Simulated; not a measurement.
Input and command of a calculation (plane waves; scalar-relativistic PAW potentials unless the input names others):

```yaml
crystal:
  lattice:
    - [0.0, 3.309631168, 3.309631168]
    - [3.309631168, 0.0, 3.309631168]
    - [3.309631168, 3.309631168, 0.0]
  atoms:
    - { symbol: Cd, position: [0.0, 0.0, 0.0] }
    - { symbol: Te, position: [0.75, 0.75, 0.75] }
basis:
  ecutwfc: 420
kpoints:
  mp_grid: { grid: [8, 8, 8] }
hamiltonian:
  xc: pbe
scf:
  occupations: { method: gaussian, width: 0.02 }
  max_iter: 3
output:
  forces: true
  eigenvalues: true
  stress: true
```

```bash
dft run input.yaml --threads 4 --pin off --max-ram 8192MiB --backend cpu --events-out ev --progress --plain --runs-dir out
```

Abridged log:
```
Basis set: ecut = 420 eV, 1411 PW (Γ), exchange–correlation on 64×64×64 points (8 copies of the dense FFT grid, shifted against one another)
Bands: 22, of which v1, the nominal top of the filled ones, is band 18 counted from 1 (17 counted from 0)
Symmetry: 24 space group operations
k-points: 29 of 512 (time reversal used)
SCF iter   1: F=—  HF=-15235.339509 eV  |F-HF|=—  |Δ(HF+E_count)|=         —  Δρ=1.49e-3  dr2=4.17e-3  ethr=1.77e-3  ⟨swp⟩=5.4  Hψ=6480  notcnv=0
SCF iter   2: F=—  HF=-15235.338601 eV  |F-HF|=—  |Δ(HF+E_count)|=   9.07e-4  Δρ=5.18e-4  dr2=2.28e-4  ethr=1.16e-5  ⟨swp⟩=3.0  Hψ=3556  notcnv=0
SCF iter   3: F=—  HF=-15235.338631 eV  |F-HF|=—  |Δ(HF+E_count)|=   2.99e-5  Δρ=2.01e-4  dr2=3.39e-5  ethr=6.32e-7  ⟨swp⟩=2.7  Hψ=3330  notcnv=0
```

Task: What is wrong with this input?

Result: The fault is too few SCF iterations (scf.max_iter: not typed → 3, the first being the value of the sound run). Setting it back cures it. The log, from which this was withheld above, says: «Error: did not converge after 3 iterations: dr2 = 3.39e-5 (threshold 1.00e-7), under the density mixer `msr1`, which `scf.mixing.algorithm: auto` chose by the deck's other keys (type `scf.mixing.algorithm: msr1` to keep it); raise `scf.max_iter`, which need not help a stalled SCF, or adjust the mixing (`scf.mixing`) or, under a smearing, its width (`scf.occupations.width` …» The run stopped without converging. A reference run on usual settings, whose relaxation ended at this geometry, converged, and the end of its own relaxation has pressure -0.02 GPa, largest force 0.000 eV/Å, gap on the mesh 0.58 eV.

The run took 1.5 s on 4 threads of Intel(R) Xeon(R) Processor @ 2.70GHz, with other jobs on the host, peak memory 0.39 GiB.